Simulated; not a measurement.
A 4-atom cell of TlBiTe2 started from a crystallographic database was relaxed with 3 functionals in a plane-wave code, cell and atoms free, the symmetry of the start kept (meshes: PBE 6×6×6, r2SCAN 6×6×6, PBEsol 6×6×6). Calculated for a static, non-magnetic cell.

The PBEsol result:
```cif
data_structure
_symmetry_space_group_name_H-M 'P 1'
_symmetry_Int_Tables_number 1
_cell_length_a 8.1192
_cell_length_b 8.1192
_cell_length_c 8.1192
_cell_angle_alpha 32.183
_cell_angle_beta 32.183
_cell_angle_gamma 32.183
_cell_volume 134.95
loop_
_atom_site_label
_atom_site_type_symbol
_atom_site_fract_x
_atom_site_fract_y
_atom_site_fract_z
_atom_site_occupancy
Tl1 Tl 0.00000 0.00000 0.00000 1
Bi1 Bi 0.50000 0.50000 0.50000 1
Te1 Te 0.75700 0.75700 0.75700 1
Te2 Te 0.24300 0.24300 0.24300 1
```

The symmetry is R-3m (No. 166, trigonal); a = 4.501 Å, c = 23.076 Å in the conventional setting, 33.74 Å³ an atom. Tl has 6 Te at 3.33 Å; Bi has 6 Te at 3.14 Å; Te has 3 Bi at 3.14 Å and 3 Tl at 3.33 Å.

**Question.** Order the functionals by the relaxed volume, smallest first.
A. PBEsol
B. r2SCAN
C. PBE

**Answer.** A (33.74 Å³/atom), B (35.66 Å³/atom), C (36.30 Å³/atom).

**Question.** What lattice does PBE give?

**Answer.** a = 4.590 Å, c = 23.877 Å; the volume differs by +7.6 % from PBEsol's. Tl has 6 Te at 3.45 Å; Bi has 6 Te at 3.19 Å; Te has 3 Bi at 3.19 Å and 3 Tl at 3.45 Å.

**Question.** What lattice does r2SCAN give?

**Answer.** a = 4.555 Å, c = 23.817 Å; the volume differs by +5.7 % from PBEsol's. Around Tl lie 6 Te at 3.43 Å; around Bi lie 6 Te at 3.17 Å; around Te lie 3 Bi at 3.17 Å and 3 Tl at 3.43 Å.

**Question.** Held at the r2SCAN cell, what mean stress does PBE find, and does its sign point to its own minimum?

**Answer.** Yes. PBE +0.61 GPa, and its relaxed volume is +1.8 % from r2SCAN's. Compression counts positive, so a positive stress asks for a larger cell.

Wall times with 4 atoms in the input: PBE band structure, 18 s; PBE relaxation, 53 s; PBEsol relaxation, 59 s; r2SCAN relaxation, 87 s. They ran on 2 threads (processor not recorded). Launch command: `dft run input.yaml --threads 2 --pin off --max-ram 2211MiB --backend cpu --events-out ev --progress --plain --runs-dir out`. The times give a sense of scale, and aren't a controlled comparison. The program was a development build.
